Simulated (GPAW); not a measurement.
Write an ASE script for GPAW 26.7.0 that does the following.

```
Task                : equation of state
Functional          : r2SCAN
Potentials or basis : GPAW PAW data sets (gpaw-data 1.2.1)
Cutoff              : 600 eV
Basis               : pw
k mesh              : 11 × 11 × 11
Occupations         : fermi-dirac, width 0.05 eV
Spin                : no spin polarisation
Maxiter             : 150
Eos scales          : [0.94, 0.96, 0.98, 1.0, 1.02, 1.04, 1.06]
```

W:

```
CELL_PARAMETERS angstrom
0.00000 2.03000 2.03000
2.03000 0.00000 2.03000
2.03000 2.03000 0.00000
ATOMIC_POSITIONS crystal
W 0.00000 0.00000 0.00000
```

This isn't the form of W at room conditions, which is bcc.

One way to write it, as run:

run.py

```python
from ase import Atoms
from ase.eos import EquationOfState
from ase.io import Trajectory
from ase.units import GPa
from gpaw import GPAW, PW

atoms = Atoms(['W'],
              cell=[[0.0, 2.03, 2.03],
                    [2.03, 0.0, 2.03],
                    [2.03, 2.03, 0.0]],
              scaled_positions=[[0.0, 0.0, 0.0]],
              pbc=True)

traj = Trajectory('eos.traj', 'w')
volumes, energies = [], []
for x in [0.94, 0.96, 0.98, 1.0, 1.02, 1.04, 1.06]:
    a = atoms.copy()
    a.set_cell(atoms.cell * x**(1 / 3), scale_atoms=True)
    calc = GPAW(mode=PW(600),
                xc='MGGA_X_R2SCAN+MGGA_C_R2SCAN',
                kpts={'size': (11, 11, 11), 'gamma': True},
                occupations={'name': 'fermi-dirac', 'width': 0.05},
                nbands=16,
                convergence={'density': 1e-05, 'energy': 1e-05},
                maxiter=150,
                txt=f'eos-{x:.2f}.txt')
    a.calc = calc
    energies.append(a.get_potential_energy(force_consistent=True))
    volumes.append(a.get_volume())
    p = -a.get_stress()[:3].mean() / GPa
    calc.write(f'eos-{x:.2f}.gpw')
    traj.write(a)
    print(f'{x:.2f} {volumes[-1]:10.4f} A^3 {energies[-1]:14.6f} eV {p:9.3f} GPa', flush=True)

v0, e0, B = EquationOfState(volumes, energies, eos='birchmurnaghan').fit()
print(f'V0 = {v0:.4f} A^3, E0 = {e0:.6f} eV, B0 = {B / GPa:.2f} GPa')
```

Potentials or basis: GPAW PAW data sets (gpaw-data 1.2.1), pw.

Launch:

```console
$ OMP_NUM_THREADS=1 python run.py
```

It gave:

```json
{"Equilibrium volume": "16.25 Å³/atom (rough: see the caveat)", "Bulk modulus": "297 GPa (rough)"}
```

Caveat: the PAW data sets were made with another functional, which shifts forces and pressure a little.

It took 4.3 min on 1 thread of Arm Neoverse V1, on a shared host, peak memory 0.85 GiB.
